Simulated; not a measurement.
# ZrSiS (P4/nmm): a series of runs

One crystal, ZrSiS, is run at these levels: RPBE+D4, revPBE+D3(BJ), revPBE+D4; tasks: relaxation of cell and atoms.

Program: an electronic-structure code. These are calculated values, not measurements. Logs are shortened: lines on timing, memory, paths and dates and some standing lists are left out, and cuts for length are marked.

## 1. Starting point

The structure is tetragonal, space group P4/nmm (No. 129). The conventional cell has a = 3.544 Å, b = 3.544 Å, c = 8.055 Å, α = 90.00°, β = 90.00°, γ = 90.00°. Zr (site symmetry 4mm) has 5 S at 2.65 to 2.82 Å and 4 Si at 2.82 Å as nearest neighbours. S (site symmetry 4mm) has 5 Zr at 2.65 to 2.82 Å as nearest neighbours. Around Si (site symmetry -4m2) lie 4 Si at 2.51 Å and 4 Zr at 2.82 Å.

## 2. Relaxation of cell and atoms, RPBE+D4

Input file input.yaml:

```yaml
crystal:
  lattice:
    - [3.544, 0.0, 0.0]
    - [0.0, 3.544, 0.0]
    - [0.0, 0.0, 8.055]
  atoms:
    - { symbol: Zr, position: [0.5, 0.0, 0.7275] }
    - { symbol: Zr, position: [0.0, 0.5, 0.2725] }
    - { symbol: S, position: [0.5, 0.0, 0.378] }
    - { symbol: S, position: [0.0, 0.5, 0.622] }
    - { symbol: Si, position: [0.5, 0.5, 0.0] }
    - { symbol: Si, position: [0.0, 0.0, 0.0] }
hamiltonian:
  xc: rpbe
  pseudopotentials: { kind: paw }
  dispersion: d4
kpoints:
  mp_grid: { grid: [8, 8, 4] }
scf:
  occupations: { method: fermi_dirac, width: 0.05 }
output:
  forces: true
  stress: true
relax:
  f_tol: 0.01
  max_steps: 40
  cell: { stress_tol: 0.05 }
```

Potentials or basis: built-in PAW.

Started as:

```console
$ dft run input.yaml --threads 2 --pin off --max-ram 5632MiB --backend cpu --events-out ev --progress --plain --runs-dir out
```

Log:

```text
Warning: RAYON_NUM_THREADS=2 ignored (pool sized by the plan → 2); use --threads N
Engine: dft, x86_64-unknown-linux-gnu
Pseudopotentials: kind: paw
Pseudopotential: Zr, paw, valence charge 12, recommended cutoff 420 eV (normal), Zr.paw
Pseudopotential: S, paw, valence charge 6, recommended cutoff 420 eV (normal), S.paw
Pseudopotential: Si, paw, valence charge 4, recommended cutoff 420 eV (normal), Si.paw
Functional definition: RPBE
  parameter kappa = 0.804
  parameter beta = 0.06672455060314922
  exchange = rpbe_x(kappa = kappa, mu = beta*pi^2/3)
  correlation = pbe_c(beta = beta)
Crystal: 6 atoms, lattice volume = 101.170 Å³
Basis set: ecut = 420 eV, 1959 PW (Γ), exchange–correlation on 48×48×108 points (8 copies of the dense FFT grid, shifted against one another)
Bands: 28, of which v1, the nominal top of the filled ones, is band 22 counted from 1 (21 counted from 0)
Symmetry: 16 space group operations
Space group: P4/nmm (ITA 129), of the structure as read, at distance tolerance 4.7e-5 Å
k-points: 45 of 256
Non-local potential: Zr, projectors of the file, l = 0: 3, l = 1: 2, l = 2: 2, l = 3: 2
Non-local potential: S, projectors of the file, l = 0: 2, l = 1: 2, l = 2: 2
Non-local potential: Si, projectors of the file, l = 0: 2, l = 1: 2, l = 2: 2
PAW form: soft (Blöchl's): semilocal exchange-correlation on the pseudo side does not see the compensation charge
PAW frozen core: Zr, regenerated for the run's functional, and the local potential with it (the file was generated under x = pbe(κ = 0.804, μ = 0.2195149727645171), c = pbe(β = 0.06672455060314922))
PAW frozen core: S, regenerated for the run's functional, and the local potential with it (the file was generated under x = pbe(κ = 0.804, μ = 0.2195149727645171), c = pbe(β = 0.06672455060314922))
PAW frozen core: Si, regenerated for the run's functional, and the local potential with it (the file was generated under x = pbe(κ = 0.804, μ = 0.2195149727645171), c = pbe(β = 0.06672455060314922))
PAW one-centre angular grid: Zr, 590 points (default); XC on 64 Gauss nodes
PAW one-centre angular grid: S, 110 points (default); XC on 64 Gauss nodes
PAW one-centre angular grid: Si, 110 points (default); XC on 64 Gauss nodes
Initial density: superposition of atomic densities (neutral atoms: chi_scale 0, normalization atom), corrected by the library's trained network
Initial wavefunctions: pseudopotential atomic-orbital guess
Functional: x = rpbe, c = pbe(β = 0.06672455060314922)
SCF iter   1: F=—  HF=-11481.491631 eV  |F-HF|=—  |Δ(HF+E_count)|=         —  Δρ=4.28e-3  dr2=2.09e-2  ethr=1.77e-3  ⟨swp⟩=6.2  Hψ=6005  notcnv=0
preconditioner: auto → Resta (q_TF=auto, 2.375 Å⁻¹)  ε∞=7.5  [insulator: Δε(μ)=0.129 eV  Ē_g=7.674 eV  σ=0.050 eV  W_gap=0.57  n_scr=26 (ndim 8)  ℏωp=19.5 eV  f_vac=0.000  D(μ)=1.08/eV (n_scr^D=2)  ε∞_Penn≈7.5]
SCF iter   2: F=—  HF=-11481.493452 eV  |F-HF|=—  |Δ(HF+E_count)|=   1.82e-3  Δρ=2.27e-3  dr2=2.16e-3  ethr=4.74e-5  ⟨swp⟩=1.5  Hψ=1678  notcnv=0  defer=2
SCF iter   3: F=—  HF=-11481.495939 eV  |F-HF|=—  |Δ(HF+E_count)|=   2.49e-3  Δρ=8.22e-4  dr2=3.01e-4  ethr=4.90e-6  ⟨swp⟩=2.4  Hψ=1963  notcnv=0  defer=2
SCF iter   4: F=—  HF=-11481.496292 eV  |F-HF|=—  |Δ(HF+E_count)|=   3.53e-4  Δρ=6.22e-5  dr2=3.58e-6  ethr=6.84e-7  ⟨swp⟩=2.5  Hψ=2096  notcnv=0  defer=2
SCF iter   5: F=—  HF=-11481.496523 eV  |F-HF|=—  |Δ(HF+E_count)|=   2.31e-4  Δρ=1.37e-5  dr2=2.73e-7  ethr=8.14e-9  ⟨swp⟩=2.0  Hψ=2046  notcnv=0  defer=2
SCF iter   6: F=-11481.496523 eV  HF=-11481.496523 eV  |F-HF|=3.60e-10  |Δ(HF+E_count)|=   1.57e-7  Δρ=2.72e-6  dr2=1.13e-8  ethr=2.27e-10  ⟨swp⟩=4.0  Hψ=4361  notcnv=0
SCF 1 converged in 6 iterations: F = -11481.496523 eV  dr2 = 1.13e-8
[... 56 lines left out ...]
SCF iter   5: F=-11481.520310 eV  HF=-11481.520310 eV  |F-HF|=2.18e-11  |Δ(HF+E_count)|=  1.00e-10  Δρ=2.08e-7  dr2=5.60e-11  ethr=1.00e-12  ⟨swp⟩=4.0  Hψ=4253  notcnv=0
SCF 6 converged in 5 iterations: F = -11481.520310 eV  dr2 = 5.60e-11
relax step   6: F+E_penalty+E_count = -11481.52030993 eV  Δ(F+E_penalty+E_count) = +2.631e-4 eV  max|allowed force component| = 7.023e-3 eV/Å  Δτ_max = 0.0000 Å  P = +0.015 GPa  Ω = 99.270 Å³  stress off target by 2.71e-2 GPa  SCF on the basis re-selected at this cell (its energy is not comparable with the rows above)  (5 SCF iters)
basis re-selected at this cell: Δ(F+E_penalty+E_count) = +2.631e-4 eV, ΔP = -0.002 GPa vs the last step (what re-selecting the basis moved, of the pressure what is left beyond the Pulay correction that the steps carried, after the strain that the cell walked since its last selection, with what the two solves' SCF thresholds leave and, on support functions, any second-order correction that the steps lacked; it is no measure of the basis error at this ecutwfc). This SCF's stress stands 2.71e-2 GPa from its target on what of the cell is left free (relax.cell.stress_tol is 5.00e-2 GPa) and its largest allowed force component is 7.02e-3 eV/Å (relax.f_tol is 1.00e-2 eV/Å): within both
SCF converged after 5 iterations
Free energy (F): -11481.520310 eV
Harris-Foulkes:  -11481.520310 eV  (|F-HF|=2.18e-11)
Internal energy: -11481.512379 eV  (E = F + TS)
E sigma→0 (E₀):  -11481.516345 eV
Entropy (-TS):   -0.007930 eV (-1.322 meV/atom)
Fermi energy:    13.272024 eV
--- Per-component energies (eV) ---
  E_band       = -110.352869
  E_kinetic    = 972.592455
  E_local      = -1574.862980  (includes V_loc(G=0)·N_el)
  E_nonlocal   = 262.080072
  E_hartree    = 530.915775
  E_xc         = -636.310482
  E_vxc        = -660.075198  (∫ρ·V_xc dr)
  E_paw        = -8158.930713  (= ΣΔE_a)
  E_vpaw       = -171.918591  (= ΣTr[D̂ρ^β])
  E_aug_tail   = 0.000066  (compensation charges beyond the density's cutoff)
  E_ewald      = -2872.339286
  E_disp       = -4.380929  (pairwise vdW)
  E_core_change = -0.276357  (= ΣΔE_core)
  E_smearing   = -0.007930  (= −TS)
  E_closure    = -0.000000  (closes the sum)
  Σ components = -11481.520310   (vs F -11481.520310, Δ=0.00e0)
--- Forces (eV/Å), atoms counted from 1 ---
  atom   1  Zr     0.00000000     0.00000000     0.00238394
  atom   2  Zr     0.00000000     0.00000000    -0.00238394
  atom   3  S      0.00000000     0.00000000     0.00702330
  atom   4  S      0.00000000     0.00000000    -0.00702330
  atom   5  Si     0.00000000     0.00000000     0.00000000
  atom   6  Si     0.00000000     0.00000000     0.00000000
  max |Σ_I F_I| component: 2.60e-18 eV/Å
--- Stress (GPa, compression-positive) ---
        0.008943       0.000000       0.000000
        0.000000       0.008943       0.000000
        0.000000       0.000000       0.027100
  P = ⅓ Tr σ = 0.0150 GPa (0.150 kbar)
--- Relaxed structure (5 steps of the walk, 4 accepted, 1 SCFs on fresh bases) ---
  F+E_penalty+E_count = -11481.52030993 eV   max|allowed force component| = 7.023e-3 eV/Å   (the final SCF, on the basis selected at the relaxed cell)
  cell:  # Å, volume = 99.2699 Å³
    - [3.51682252319316, -1.4648164499088833e-34, 0.0]
    - [-1.4648164499088833e-34, 3.51682252319316, 0.0]
    - [0.0, 0.0, 8.02632290796853]
  atoms:
    - { symbol: Zr, position: [0.49999999999999994, 2.256568820568366e-36, 0.7299907242595698] }
    - { symbol: Zr, position: [-4.0899066051183274e-35, 0.49999999999999994, 0.27000927574043004] }
    - { symbol: S, position: [0.49999999999999994, -2.491512904042536e-35, 0.3786715896834236] }
    - { symbol: S, position: [6.831842261663917e-35, 0.49999999999999994, 0.6213284103165763] }
    - { symbol: Si, position: [0.49999999999999994, 0.49999999999999994, 7.178661187572141e-20] }
    - { symbol: Si, position: [-4.100520549595278e-35, 2.2565688205683672e-36, 7.178661187572141e-20] }
```

Wall time 18 s (2 threads of Intel Xeon Platinum 8488C (Sapphire Rapids), shared host); peak memory 0.49 GiB.

What came out:

* Free energy: -11481.5203 eV
* Relaxed volume: 16.54 Å³/atom
* Relaxed cell: a = 3.517 Å, b = 3.517 Å, c = 8.026 Å, α = 90.00°, β = 90.00°, γ = 90.00°
* Space group after relaxing (to 0.05 Å): P4/nmm (No. 129)
* Energy gained by relaxing: 4.0 meV/atom
* Ionic steps: 5
* Pressure after relaxing: 0.0 GPa
* Largest force after relaxing: 0.007 eV/Å

Forces in eV/Å, atoms in the order of the input:
```
Zr   0.000  0.000  0.002
Zr   0.000  0.000 -0.002
S    0.000  0.000  0.007
S    0.000  0.000 -0.007
Si   0.000  0.000  0.000
Si   0.000  0.000  0.000
```

Step by step:
```
step  energy change (eV)  largest force (eV/Å)  volume (Å³)
   1              0.0000                0.3477       101.17
   2             -0.0235                0.0768        99.22
   3             -0.0240                0.0132        99.33
   4             -0.0240                0.0070        99.27
   5             -0.0238                0.0070        99.27
```

Final structure:
```
Zr S Si
1.0
     3.51682    0.00000    0.00000
     0.00000    3.51682    0.00000
     0.00000    0.00000    8.02632
Zr S Si
2 2 2
Direct
  0.50000 0.00000 0.72999
  0.00000 0.50000 0.27001
  0.50000 0.00000 0.37867
  0.00000 0.50000 0.62133
  0.50000 0.50000 0.00000
  0.00000 0.00000 0.00000
```

Caveat: the plane-wave basis is chosen anew once the cell has moved, so the energies of steps on either side of that aren't comparable; the PAW data sets come from PBE, with cores solved anew for the run's functional, which leaves a small shift of forces and pressure.

## 3. Relaxation of cell and atoms, revPBE+D3(BJ)

Edit input.yaml of step 2 so:

```diff
@@ -13,5 +13,5 @@
 hamiltonian:
-  xc: rpbe
+  xc: revpbe
   pseudopotentials: { kind: paw }
-  dispersion: d4
+  dispersion: d3bj
 kpoints:
```

Potentials or basis: built-in PAW.

Started as:

```console
$ dft run input.yaml --threads 2 --pin off --max-ram 5632MiB --backend cpu --events-out ev --progress --plain --runs-dir out
```

Log:

```text
Warning: RAYON_NUM_THREADS=2 ignored (pool sized by the plan → 2); use --threads N
Engine: dft, x86_64-unknown-linux-gnu
Pseudopotentials: kind: paw
Pseudopotential: Zr, paw, valence charge 12, recommended cutoff 420 eV (normal), Zr.paw
Pseudopotential: S, paw, valence charge 6, recommended cutoff 420 eV (normal), S.paw
Pseudopotential: Si, paw, valence charge 4, recommended cutoff 420 eV (normal), Si.paw
Functional definition: revPBE
  parameter kappa = 1.245
  parameter beta = 0.06672455060314922
  exchange = pbe_x(kappa = kappa, mu = beta*pi^2/3)
  correlation = pbe_c(beta = beta)
Crystal: 6 atoms, lattice volume = 101.170 Å³
Basis set: ecut = 420 eV, 1959 PW (Γ), exchange–correlation on 48×48×108 points (8 copies of the dense FFT grid, shifted against one another)
Bands: 28, of which v1, the nominal top of the filled ones, is band 22 counted from 1 (21 counted from 0)
Symmetry: 16 space group operations
Space group: P4/nmm (ITA 129), of the structure as read, at distance tolerance 4.7e-5 Å
k-points: 45 of 256
Non-local potential: Zr, projectors of the file, l = 0: 3, l = 1: 2, l = 2: 2, l = 3: 2
Non-local potential: S, projectors of the file, l = 0: 2, l = 1: 2, l = 2: 2
Non-local potential: Si, projectors of the file, l = 0: 2, l = 1: 2, l = 2: 2
PAW form: soft (Blöchl's): semilocal exchange-correlation on the pseudo side does not see the compensation charge
PAW frozen core: Zr, regenerated for the run's functional, and the local potential with it (the file was generated under x = pbe(κ = 0.804, μ = 0.2195149727645171), c = pbe(β = 0.06672455060314922))
PAW frozen core: S, regenerated for the run's functional, and the local potential with it (the file was generated under x = pbe(κ = 0.804, μ = 0.2195149727645171), c = pbe(β = 0.06672455060314922))
PAW frozen core: Si, regenerated for the run's functional, and the local potential with it (the file was generated under x = pbe(κ = 0.804, μ = 0.2195149727645171), c = pbe(β = 0.06672455060314922))
PAW one-centre angular grid: Zr, 590 points (default); XC on 64 Gauss nodes
PAW one-centre angular grid: S, 110 points (default); XC on 64 Gauss nodes
PAW one-centre angular grid: Si, 110 points (default); XC on 64 Gauss nodes
Initial density: superposition of atomic densities (neutral atoms: chi_scale 0, normalization atom), corrected by the library's trained network
Initial wavefunctions: pseudopotential atomic-orbital guess
Functional: x = revpbe(κ = 1.245, μ = 0.2195149727645171), c = pbe(β = 0.06672455060314922)
SCF iter   1: F=—  HF=-11475.142941 eV  |F-HF|=—  |Δ(HF+E_count)|=         —  Δρ=4.05e-3  dr2=1.98e-2  ethr=1.77e-3  ⟨swp⟩=6.2  Hψ=5999  notcnv=0
preconditioner: auto → Resta (q_TF=auto, 2.375 Å⁻¹)  ε∞=7.5  [insulator: Δε(μ)=0.127 eV  Ē_g=7.669 eV  σ=0.050 eV  W_gap=0.56  n_scr=26 (ndim 8)  ℏωp=19.5 eV  f_vac=0.000  D(μ)=1.08/eV (n_scr^D=2)  ε∞_Penn≈7.5]
SCF iter   2: F=—  HF=-11475.144702 eV  |F-HF|=—  |Δ(HF+E_count)|=   1.76e-3  Δρ=2.12e-3  dr2=1.82e-3  ethr=4.50e-5  ⟨swp⟩=1.6  Hψ=1684  notcnv=0  defer=2
[... 78 lines left out ...]
basis re-selected at this cell: Δ(F+E_penalty+E_count) = +4.878e-4 eV, ΔP = -0.004 GPa vs the last step (what re-selecting the basis moved, of the pressure what is left beyond the Pulay correction that the steps carried, after the strain that the cell walked since its last selection, with what the two solves' SCF thresholds leave and, on support functions, any second-order correction that the steps lacked; it is no measure of the basis error at this ecutwfc). This SCF's stress stands 6.97e-3 GPa from its target on what of the cell is left free (relax.cell.stress_tol is 5.00e-2 GPa) and its largest allowed force component is 5.72e-4 eV/Å (relax.f_tol is 1.00e-2 eV/Å): within both
SCF converged after 5 iterations
Free energy (F): -11475.214879 eV
Harris-Foulkes:  -11475.214879 eV  (|F-HF|=2.91e-11)
Internal energy: -11475.206914 eV  (E = F + TS)
E sigma→0 (E₀):  -11475.210897 eV
Entropy (-TS):   -0.007965 eV (-1.328 meV/atom)
Fermi energy:    13.532287 eV
--- Per-component energies (eV) ---
  E_band       = -99.417149
  E_kinetic    = 975.527667
  E_local      = -1558.393928  (includes V_loc(G=0)·N_el)
  E_nonlocal   = 263.349014
  E_hartree    = 527.270110
  E_xc         = -637.111795
  E_vxc        = -661.636488  (∫ρ·V_xc dr)
  E_paw        = -8151.888790  (= ΣΔE_a)
  E_vpaw       = -172.803615  (= ΣTr[D̂ρ^β])
  E_aug_tail   = 0.000067  (compensation charges beyond the density's cutoff)
  E_ewald      = -2888.067403
  E_disp       = -5.687134  (pairwise vdW)
  E_core_change = -0.204722  (= ΣΔE_core)
  E_smearing   = -0.007965  (= −TS)
  E_closure    = 0.000000  (closes the sum)
  Σ components = -11475.214879   (vs F -11475.214879, Δ=0.00e0)
--- Forces (eV/Å), atoms counted from 1 ---
  atom   1  Zr     0.00000000     0.00000000     0.00037923
  atom   2  Zr    -0.00000000     0.00000000    -0.00037923
  atom   3  S     -0.00000000     0.00000000     0.00057156
  atom   4  S      0.00000000     0.00000000    -0.00057156
  atom   5  Si     0.00000000     0.00000000     0.00000000
  atom   6  Si    -0.00000000     0.00000000    -0.00000000
  max |Σ_I F_I| component: 1.84e-18 eV/Å
--- Stress (GPa, compression-positive) ---
       -0.001774      -0.000000      -0.000000
       -0.000000      -0.001774       0.000000
       -0.000000       0.000000      -0.006965
  P = ⅓ Tr σ = -0.0035 GPa (-0.035 kbar)
--- Relaxed structure (6 steps of the walk, 5 accepted, 1 SCFs on fresh bases) ---
  F+E_penalty+E_count = -11475.21487916 eV   max|allowed force component| = 5.716e-4 eV/Å   (the final SCF, on the basis selected at the relaxed cell)
  cell:  # Å, volume = 97.5441 Å³
    - [3.4941296072838175, -3.101291077541464e-34, 0.0]
    - [-3.101291077541464e-34, 3.4941296072838175, 0.0]
    - [0.0, 0.0, 7.98956187280776]
  atoms:
    - { symbol: Zr, position: [0.5, 1.1319329536981362e-35, 0.7296848766245237] }
    - { symbol: Zr, position: [-4.5268473194194634e-35, 0.5, 0.2703151233754765] }
    - { symbol: S, position: [0.5, -1.5852368324012373e-35, 0.3797142557377461] }
    - { symbol: S, position: [1.7199897024898573e-34, 0.5, 0.6202857442622541] }
    - { symbol: Si, position: [0.5, 0.5, -1.5939829872851118e-34] }
    - { symbol: Si, position: [-1.539021949157848e-34, -1.5845734608714283e-35, 2.231576182199157e-34] }
```

Wall time 20 s (2 threads of Intel Xeon Platinum 8488C (Sapphire Rapids), shared host); peak memory 0.49 GiB.

Results:

- Free energy: -11475.2149 eV
- Relaxed volume: 16.26 Å³/atom
- Relaxed cell: a = 3.494 Å, b = 3.494 Å, c = 7.990 Å, α = 90.00°, β = 90.00°, γ = 90.00°
- Space group after relaxing (to 0.05 Å): P4/nmm (No. 129)
- Energy gained by relaxing: 11.2 meV/atom
- Ionic steps: 6
- Pressure after relaxing: 0.0 GPa

The path:
```csv
step,energy change (eV),largest force (eV/Å),volume (Å³)
1,0.0000,0.3550,101.17
2,-0.0666,0.0954,97.71
3,-0.0677,0.0276,97.49
4,-0.0678,0.0229,97.59
5,-0.0678,0.0005,97.54
6,-0.0673,0.0006,97.54
```

Final structure:
```
Zr S Si
1.0
     3.49413    0.00000    0.00000
     0.00000    3.49413    0.00000
     0.00000    0.00000    7.98956
Zr S Si
2 2 2
Direct
  0.50000 0.00000 0.72968
  0.00000 0.50000 0.27032
  0.50000 0.00000 0.37971
  0.00000 0.50000 0.62029
  0.50000 0.50000 0.00000
  0.00000 0.00000 0.00000
```

Caveat: the plane-wave basis is chosen anew once the cell has moved, so the energies of steps on either side of that aren't comparable; the PAW data sets come from PBE, with cores solved anew for the run's functional, which leaves a small shift of forces and pressure.

## 4. Relaxation of cell and atoms, revPBE+D4

Edit input.yaml of step 3 so:

```diff
@@ -15,3 +15,3 @@
   pseudopotentials: { kind: paw }
-  dispersion: d3bj
+  dispersion: d4
 kpoints:
```

Started as:

```console
$ dft run input.yaml --threads 2 --pin off --max-ram 5632MiB --backend cpu --events-out ev --progress --plain --runs-dir out
```

Run time: 18 s. Hardware: 2 threads of Intel Xeon Platinum 8488C (Sapphire Rapids), shared host; peak memory 0.5 GiB.

It converged, with:

```
Free energy                            : -11473.4694 eV
Relaxed volume                         : 16.58 Å³/atom
Relaxed cell                           : a = 3.518 Å, b = 3.518 Å, c = 8.039 Å, α = 90.00°, β = 90.00°, γ = 90.00°
Space group after relaxing (to 0.05 Å) : P4/nmm (No. 129)
Energy gained by relaxing              : 3.3 meV/atom
Ionic steps                            : 6
Pressure after relaxing                : 0.0 GPa
```

Step by step:
```csv
step,energy change (eV),largest force (eV/Å),volume (Å³)
1,0.0000,0.3296,101.17
2,-0.0198,0.0752,99.39
3,-0.0201,0.0232,99.54
4,-0.0202,0.0152,99.50
5,-0.0202,0.0001,99.51
6,-0.0200,0.0001,99.51
```

Final structure:
```cif
data_structure
_symmetry_space_group_name_H-M 'P 1'
_symmetry_Int_Tables_number 1
_cell_length_a 3.5183
_cell_length_b 3.5183
_cell_length_c 8.0388
_cell_angle_alpha 90.000
_cell_angle_beta 90.000
_cell_angle_gamma 90.000
_cell_volume 99.51
loop_
_atom_site_label
_atom_site_type_symbol
_atom_site_fract_x
_atom_site_fract_y
_atom_site_fract_z
_atom_site_occupancy
Zr1 Zr 0.50000 0.00000 0.73006 1
Zr2 Zr 0.00000 0.50000 0.26994 1
S1 S 0.50000 0.00000 0.37855 1
S2 S 0.00000 0.50000 0.62145 1
Si1 Si 0.50000 0.50000 0.00000 1
Si2 Si 0.00000 0.00000 0.00000 1
```

Caveat: the plane-wave basis is chosen anew once the cell has moved, so the energies of steps on either side of that aren't comparable; the PAW data sets come from PBE, with cores solved anew for the run's functional, which leaves a small shift of forces and pressure.

## 5. Overview

```csv
level,pressure (GPa),relaxed volume (Å³/atom)
RPBE+D4,0.0,16.54
revPBE+D3(BJ),0.0,16.26
revPBE+D4,0.0,16.58
```

Alike in all rows: task relaxation of cell and atoms; potentials or basis built-in PAW; no spin polarisation; cell relaxed; k mesh 8 × 8 × 4; cutoff (eV) 420; smearing fermi-dirac 0.05 eV.

Caveats: the plane-wave basis is chosen anew once the cell has moved, so the energies of steps on either side of that aren't comparable; the PAW data sets come from PBE, with cores solved anew for the run's functional, which leaves a small shift of forces and pressure.

Absolute energies hang on the potentials; compare differences alone.
